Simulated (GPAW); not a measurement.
# NaI (Fm-3m) in GPAW: settings compared, part 2 of 2

GPAW 26.7.0. Earlier steps stand in the parts before.

## Step 4: One-shot levels of the hybrid HSE06, LDA

Input file run.py:

```python
import numpy as np
from ase import Atoms
from ase.dft.bandgap import bandgap
from ase.io import write
from ase.units import GPa
from gpaw import GPAW, PW
from gpaw.hybrids import NonSelfConsistentHybridXCCalculator
from gpaw.hybrids.energy import non_self_consistent_energy

atoms = Atoms(['I', 'Na'],
              cell=[[0.0, 3.2364, 3.2364],
                    [3.2364, 0.0, 3.2364],
                    [3.2364, 3.2364, 0.0]],
              scaled_positions=[[0.5, 0.5, 0.5],
                                [0.0, 0.0, 0.0]],
              pbc=True)

calc = GPAW(mode=PW(600),
            xc='LDA',
            kpts={'size': (5, 5, 5), 'gamma': True},
            occupations={'name': 'fermi-dirac', 'width': 0.05},
            nbands=17,
            convergence={'density': 1e-05, 'energy': 1e-05, 'bands': 13, 'eigenstates': 1e-07},
            maxiter=150,
            txt='gpaw.txt')
atoms.calc = calc
energy = atoms.get_potential_energy()
forces = atoms.get_forces()
stress = atoms.get_stress()
calc.write('gs.gpw')
write('result.traj', atoms)
print(f'Energy: {energy:.6f} eV')
print('Forces (eV/A):')
print(forces.round(4))
print('Stress (GPa):', (stress / GPa).round(3))
print('Fermi level:', round(calc.get_fermi_level(), 4), 'eV')
print(f'Gap: {bandgap(calc)[0]:.4f} eV, direct: {bandgap(calc, direct=True)[0]:.4f} eV')

for xc in ['HSE06', 'EXX', 'B3LYP']:
    e = non_self_consistent_energy(calc, xc).sum()
    print(f'{xc} energy on these orbitals: {e:.6f} eV')
    nsc = NonSelfConsistentHybridXCCalculator.from_dft_calculation(
        calc.dft, xc, log=f'levels-{xc}.txt')
    dft_skn, hyb_skn = nsc.calculate(calc.dft.ibzwfs, 0, 13)
    np.savetxt(f'levels-{xc}.dat', hyb_skn.reshape((-1, hyb_skn.shape[-1])), fmt='%.4f')
```

Potentials or basis: the program's PAW data sets (release 1.2.1) made for this functional, pw.

Launch:

```
OMP_NUM_THREADS=1 python run.py
```

gpaw.txt:

```text
__  _  _
 | _ |_)|_||  |
 |__||  | ||/\| - 26.7.0

Input parameters:
  mode=PW(ecut=600.0),
  convergence={'density': 1e-05, 'energy': 1e-05, 'bands': 13, 'eigenstates': 1e-07},
  kpts=MonkhorstPack(size=(5, 5, 5), gamma=True),
  maxiter=150,
  nbands=17,
  occupations=Occupations(name='fermi-dirac', width=0.05),
  xc=XC(name='LDA')

Diagonalizing LCAO Hamiltonian
Converting LCAO to pw mode

                 I

       Na

Atoms  # Å, Bohr magnetons
|   | symbol |        x |        y |        z |    initial magnetic moments |
|---|--------|----------|----------|----------|-----------------------------|
| 0 |      I | 3.236400 | 3.236400 | 3.236400 | ( 0.0000,  0.0000,  0.0000) |
| 1 |     Na | 0.000000 | 0.000000 | 0.000000 | ( 0.0000,  0.0000,  0.0000) |

Unit cell  # Å
| periodic |        x |        y |        z |  lengths |    angles |
|----------|----------|----------|----------|----------|-----------|
|      yes | 0.000000 | 3.236400 | 3.236400 | 4.576961 | 60.000000 |
|      yes | 3.236400 | 0.000000 | 3.236400 | 4.576961 | 60.000000 |
|      yes | 3.236400 | 3.236400 | 0.000000 | 4.576961 | 60.000000 |

Number of symmetries: 48
Symmetry operations  # r_c * U_cc + t_c -> r_c
|    | kind |            matrix            |
|----|------|------------------------------|
|  0 |  σ   |  1, 0, 0,  1, 0,-1,  1,-1, 0 |
|  1 |  C2  |  1, 0, 0,  1,-1, 0,  1, 0,-1 |
|  2 |  E   |  1, 0, 0,  0, 1, 0,  0, 0, 1 |
|  3 |  σ   |  1, 0, 0,  0, 0, 1,  0, 1, 0 |
|  4 |  C4  |  1, 0,-1,  1, 0, 0,  1,-1, 0 |
|  5 |  S6  |  1, 0,-1,  1,-1, 0,  1, 0, 0 |
|  6 |  σ   |  1, 0,-1,  0, 1,-1,  0, 0,-1 |
|  7 |  C3  |  1, 0,-1,  0, 0,-1,  0, 1,-1 |
|  8 |  S6  |  1,-1, 0,  1, 0, 0,  1, 0,-1 |
|  9 |  C4  |  1,-1, 0,  1, 0,-1,  1, 0, 0 |
| 10 |  C3  |  1,-1, 0,  0,-1, 1,  0,-1, 0 |
| 11 |  σ   |  1,-1, 0,  0,-1, 0,  0,-1, 1 |
| 12 |  σ   |  0, 1, 0,  1, 0, 0,  0, 0, 1 |
| 13 |  C4  |  0, 1, 0,  0, 1,-1, -1, 1, 0 |
| 14 |  C3  |  0, 1, 0,  0, 0, 1,  1, 0, 0 |
| 15 |  S6  |  0, 1, 0, -1, 1, 0,  0, 1,-1 |
| 16 |  C2  |  0, 1,-1,  1, 0,-1,  0, 0,-1 |
| 17 |  σ   |  0, 1,-1,  0, 1, 0, -1, 1, 0 |
| 18 |  S4  |  0, 1,-1,  0, 0,-1,  1, 0,-1 |
| 19 |  C4  |  0, 1,-1, -1, 1, 0,  0, 1, 0 |
| 20 |  C3  |  0, 0, 1,  1, 0, 0,  0, 1, 0 |
| 21 |  σ   |  0, 0, 1,  0, 1, 0,  1, 0, 0 |
| 22 |  S6  |  0, 0, 1,  0,-1, 1, -1, 0, 1 |
| 23 |  C4  |  0, 0, 1, -1, 0, 1,  0,-1, 1 |
| 24 |  S4  |  0, 0,-1,  1, 0,-1,  0, 1,-1 |
| 25 |  C3  |  0, 0,-1,  0, 1,-1,  1, 0,-1 |
| 26 |  C2  |  0, 0,-1,  0,-1, 0, -1, 0, 0 |
| 27 |  S6  |  0, 0,-1, -1, 0, 0,  0,-1, 0 |
| 28 |  S4  |  0,-1, 1,  1,-1, 0,  0,-1, 0 |
| 29 |  C4  |  0,-1, 1,  0, 0, 1, -1, 0, 1 |
| 30 |  C2  |  0,-1, 1,  0,-1, 0,  1,-1, 0 |
| 31 |  σ   |  0,-1, 1, -1, 0, 1,  0, 0, 1 |
| 32 |  C3  |  0,-1, 0,  1,-1, 0,  0,-1, 1 |
| 33 |  S6  |  0,-1, 0,  0, 0,-1, -1, 0, 0 |
| 34 |  S4  |  0,-1, 0,  0,-1, 1,  1,-1, 0 |
| 35 |  C2  |  0,-1, 0, -1, 0, 0,  0, 0,-1 |
| 36 |  C2  | -1, 1, 0,  0, 1, 0,  0, 1,-1 |
| 37 |  S6  | -1, 1, 0,  0, 1,-1,  0, 1, 0 |
| 38 |  S4  | -1, 1, 0, -1, 0, 1, -1, 0, 0 |
| 39 |  C3  | -1, 1, 0, -1, 0, 0, -1, 0, 1 |
| 40 |  S6  | -1, 0, 1,  0, 0, 1,  0,-1, 1 |
| 41 |  C2  | -1, 0, 1,  0,-1, 1,  0, 0, 1 |
| 42 |  C3  | -1, 0, 1, -1, 1, 0, -1, 0, 0 |
| 43 |  S4  | -1, 0, 1, -1, 0, 0, -1, 1, 0 |
| 44 |  C2  | -1, 0, 0,  0, 0,-1,  0,-1, 0 |
| 45 |  i   | -1, 0, 0,  0,-1, 0,  0, 0,-1 |
| 46 |  σ   | -1, 0, 0, -1, 1, 0, -1, 0, 1 |
| 47 |  C2  | -1, 0, 0, -1, 0, 1, -1, 1, 0 |

BZ-sampling:
  Number of BZ points: 125
  Number of IBZ points: 10

  Monkhorst-Pack size: [5, 5, 5]
  Monkhorst-Pack shift: [0, 0, 0]

K-points  # in reciprocal-cell coordinates
|   |                                coordinates |     weight |
|---|--------------------------------------------|------------|
| 0 | (  0.00000000,   0.00000000,   0.00000000) | 0.00800000 |
| 1 | (  0.20000000,   0.20000000,   0.00000000) | 0.04800000 |
| 2 | (  0.20000000,   0.20000000,   0.20000000) | 0.06400000 |
| 3 | (  0.40000000,   0.20000000,  -0.20000000) | 0.19200000 |
| 4 | (  0.40000000,   0.20000000,   0.20000000) | 0.09600000 |
| 5 | (  0.40000000,   0.40000000,  -0.40000000) | 0.19200000 |
| 6 | (  0.40000000,   0.40000000,  -0.20000000) | 0.09600000 |
| 7 | (  0.40000000,   0.40000000,   0.00000000) | 0.04800000 |
| 8 | (  0.40000000,   0.40000000,   0.20000000) | 0.19200000 |
| 9 | (  0.40000000,   0.40000000,   0.40000000) | 0.06400000 |

Plane wave coefficients: 2271
Cutoff: 600.0 eV

Spin-components: 1 (collinear spins)
Bands:           17
Projectors:      10
Spin-degeneracy: 2
Datatype:        complex128

Parallelization:
  kpt:    1
  domain: 1
  band:   1

Density:
  Valence electrons: 14.0
  Components: 1
  Grid points: [27 27 27]
  Charge: 0.0  # |e|

Potential:
  Grid points: [27 27 27]

species:
  I:
    name:    Iodine
    Z:       53.0
    valence: 7
    core:    46
    charge:  0.0  # [|e|]
    compensation charges:
      type: gauss
      rc: 0.37  # [Å]
      lmax: 2
    cutoffs:
      filter: 2.06  # [Å]
      core: 2.90  # [Å]
    projectors
    | kind |    occ | energy [eV] | rcut [Å] |
    |------|--------|-------------|----------|
    |   5s |  2.000 |     -17.626 |    1.164 |
    |   5p |  5.000 |      -7.241 |    1.164 |
    |    s |        |       9.585 |    1.164 |
    |    p |        |      19.970 |    1.164 |
    |    d |        |       0.000 |    1.164 |

    Using partial waves for I as LCAO basis

  Na:
    name:    Sodium
    Z:       11.0
    valence: 7
    core:    4
    charge:  0.0  # [|e|]
    compensation charges:
      type: gauss
      rc: 0.37  # [Å]
      lmax: 2
    cutoffs:
      filter: 2.17  # [Å]
      core: 2.59  # [Å]
    projectors
    | kind |    occ | energy [eV] | rcut [Å] |
    |------|--------|-------------|----------|
    |   3s |  1.000 |      -2.819 |    1.201 |
    |   2p |  6.000 |     -28.826 |    1.217 |
    |   3p |  0.000 |      -0.774 |    1.217 |
    |    s |        |      24.392 |    1.201 |
    |    d |        |       0.000 |    1.238 |

    Using partial waves for Na as LCAO basis

Reference energy: -197782.193773  # eV

eigensolver:
  PPCG
  Converge bands: 13
  niter=2

density mixing:
  MSR1-Mixer
  Pratt-step length: 0.05
  Maximum mixing coefficient: 0.75
  Old densities: 10
  SVD Regularization: 0.005
  Good broyden scale: 1.0
  Trust region scale: 1.0
  Backstep threshold: 4.0
  History deletion threshold: 6.0
  Fourier metric: weight=20.0, sigma=0.015

occupation numbers:
  Fermi-Dirac:
    width: 0.0500  # eV

poisson solver:
  ecut: 4800.0  # eV

xc functional:
  name: None

convergence criteria:
- Maximum integral of absolute [dens]ity change: 1e-05 electrons / valence electron
- Maximum [total energy] change in last 3 cyles: 1e-05 eV / valence electron
- Maximum integral of absolute [eigenst]ate change: 1e-07 eV^2 / valence electron
maximum number of iterations: 150

SCF iterations
|iter     | |      energy | eigst |  dens |
|---------|-|-------------|-------|-------|
|iter:   1| |   -6.022557 | +1.94 |       |
|iter:   2| |   -6.018166 | +0.61 | -1.44 |
|iter:   3| |   -5.994042 | -0.70 | -1.47 |
|iter:   4| |   -5.994020 | -1.74 | -2.06 |
|iter:   5| |   -5.994039c| -4.06 | -2.74 |
|iter:   6| |   -5.994041c| -6.01 | -3.47 |
|iter:   7| |   -5.994041c| -6.85 | -4.37 |
|iter:   8| |   -5.994041c| -7.95c| -5.28c|

Converged in 8 steps
Energy contributions relative to reference atoms: (reference = -197782.193773)

Energy contributions:
  Kinetic:           7.169461
  Coulomb:          -7.444247
  Zero:             -0.047703
  External:          0.000000
  Xc:               -5.671552
  Entropy:          -0.000000
  Spinorbit:         0.000000
  ----------------------------
  Free energy:      -5.994041
  Extrapolated:     -5.994041

dipole moment: (-6.095457, -6.095457, -6.095457)  # |e|*Ang

Fermi level: 2.009
Eigenvalues  # (at kpt = [0.000, 0.000, 0.000])
| band index |      eig [eV] | occ [0-2] |
|------------|---------------|-----------|
|          0 |       -21.963 |     2.000 |
|          1 |       -21.963 |     2.000 |
|          2 |       -21.963 |     2.000 |
|          3 |       -10.652 |     2.000 |
|          4 |         0.451 |     2.000 |
|          5 |         0.451 |     2.000 |
|          6 |         0.451 |     2.000 |
|          7 |         3.795 |     0.000 |
|          8 |         8.290 |     0.000 |
|          9 |         8.290 |     0.000 |
|         10 |         8.290 |     0.000 |
|         11 |        10.192 |     0.000 |
|         12 |        10.192 |     0.000 |
|         13 |        10.791 |     0.000 |
|         14 |        11.857 |     0.000 |
|        ... |               |           |
|         16 |        11.857 |     0.000 |

Gap: 3.344 eV
Transition (v -> c):
  (s=0, k=0, n=6, [0.00, 0.00, 0.00]) -> (s=0, k=0, n=7, [0.00, 0.00, 0.00])
No difference between direct/indirect transitions

Forces  # eV/Ang
|        x |        y |        z |
|----------|----------|----------|
| -0.00000 | -0.00000 | -0.00000 |  # I    0
| -0.00000 |  0.00000 | -0.00000 |  # Na   1

Stress tensor  # eV/Ang^3
|        x |        y |        z |
|----------|----------|----------|
| 0.009937 | 0.000000 | 0.000000 |
| 0.000000 | 0.009937 | 0.000000 |
| 0.000000 | 0.000000 | 0.009937 |

# Writing to gs.gpw (mode='')
```

Run time: 5.9 min. Hardware: 1 thread of Intel Xeon 6975P-C (Granite Rapids), shared host; peak memory 0.73 GiB.

What came out:

```yaml
Free_energy: -5.9940 eV
Pressure: -1.6 GPa
Band_gap_on_the_k_mesh: 3.34 eV, direct
Band_gap_of_the_one-shot_hybrid: 4.50 eV
Direct_band_gap_of_the_one-shot_hybrid: 4.50 eV
```

Band gaps from one-shot exact exchange on these states (eV): hse06 4.50, hf 10.19, b3lyp 5.07

Caveat: the k mesh is coarse; the cutoff is short for stress and forces, so pressures can be off by a GPa or more; energy and the plain gap are those of the semilocal run; the hybrids' values are one shot on its orbitals and mesh; spin-orbit coupling is left out, which moves the levels of the heavy elements.

## Step 5: Overview

| task | level | potentials or basis | k mesh | cutoff (eV) | data set | hybrids on these orbitals | oneshot functional | V0 of scaled cells (Å³/atom) | B0 (GPa) |
| --- | --- | --- | --- | --- | --- | --- | --- | --- | --- |
| equation of state | PBE+D4 | GPAW PAW data sets (gpaw-data 1.2.1), pw | 6 × 6 × 6 | 800 | - | - | - | 32.94 | 18 |
| equation of state | PBE | JTH PAW 2.0, PBE, pw | 6 × 6 × 6 | 800 | I jth, Na jth | - | - | 34.97 | 15 |
| one-shot levels of the hybrid HSE06 | LDA | the program's PAW data sets (release 1.2.1) made for this functional, pw | 5 × 5 × 5 | 600 | - | ["HSE06", "EXX", "B3LYP"] | HSE06 | - | - |

Alike in all rows: no spin polarisation; cell as given; smearing fermi-dirac 0.05 eV.

Caveats: the program truncates these outside data sets (some runs); the cutoff is short for stress and forces, so pressures can be off by a GPa or more (some runs); energy and the plain gap are those of the semilocal run (some runs); the hybrids' values are one shot on its orbitals and mesh (some runs); spin-orbit coupling is left out, which moves the levels of the heavy elements (some runs).

Absolute energies hang on the potentials; compare differences alone.
